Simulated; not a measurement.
Runs of the program on GdSe. Symmetry: Fm-3m, No. 225, cubic system. Conventional cell: a = 5.771 Å, b = 5.771 Å, c = 5.771 Å, α = 90.00°, β = 90.00°, γ = 90.00°. Around Gd (site symmetry m-3m) lie 6 Se at 2.89 Å. Around Se (site symmetry m-3m) lie 6 Gd at 2.89 Å.

```tsv
spin	fixed moment (μB)	k mesh	gap on the mesh (eV)	pressure (GPa)	moment (μB)
collinear, random start	-	8 × 8 × 8	none	3.3	6.75
collinear, ferromagnetic start	5.2	7 × 7 × 7	-	3.5	5.20
collinear, ferromagnetic start	-	8 × 8 × 8	none	3.3	6.75
collinear, ferromagnetic start	7.0	7 × 7 × 7	-	3.4	7.00
collinear, ferromagnetic start	14.0	7 × 7 × 7	-	39.9	14.00
collinear, program default start	0.0	7 × 7 × 7	-	2.9	0.00
collinear, ferromagnetic start	8.8	7 × 7 × 7	-	8.1	8.80
collinear, ferromagnetic start	10.5	7 × 7 × 7	-	(a)	10.50
collinear, ferromagnetic start	1.8	7 × 7 × 7	-	(b)	1.80
collinear, ferromagnetic start	3.5	7 × 7 × 7	-	4.4	3.50
off	-	8 × 8 × 8	none	2.9	-
```

Alike in all rows: task single point; level PBE; potentials or basis built-in PAW; cell as given; cutoff (eV) 420; smearing fermi-dirac 0.05 eV.

Q: Fill in the values left out.

A: (a) 16.7; (b) 6.2.

Caveats: without U or exact exchange the f levels are misplaced, which can shift volumes; spin-orbit coupling is left out, which moves the levels of the heavy elements (some runs); a cell with one magnetic atom can't hold antiferromagnetic order, which such compounds often take (some runs); the total moment is fixed, so each spin has its own Fermi level (some runs); the thresholds are loose for stress (some runs); the pressure on the cell as given is tens of GPa (some runs).

A k mesh can miss the band edges, and the runs leave out spin-orbit coupling on Gd, Se.

A gap of «none» marks a metal or a gap under the smearing width.

Time and hardware: 11 timed runs behind this (PBE single point; inputs of 2 atoms) took 1.4 to 4.9 s of wall time each (median 3.1 s), on 2 threads of Arm Neoverse V1. Launch command: `dft run input.yaml --threads 2 --pin off --max-ram 5632MiB --backend cpu --events-out ev --progress --plain --runs-dir out`. The hosts were shared, so the times are rough. The program was a development build.
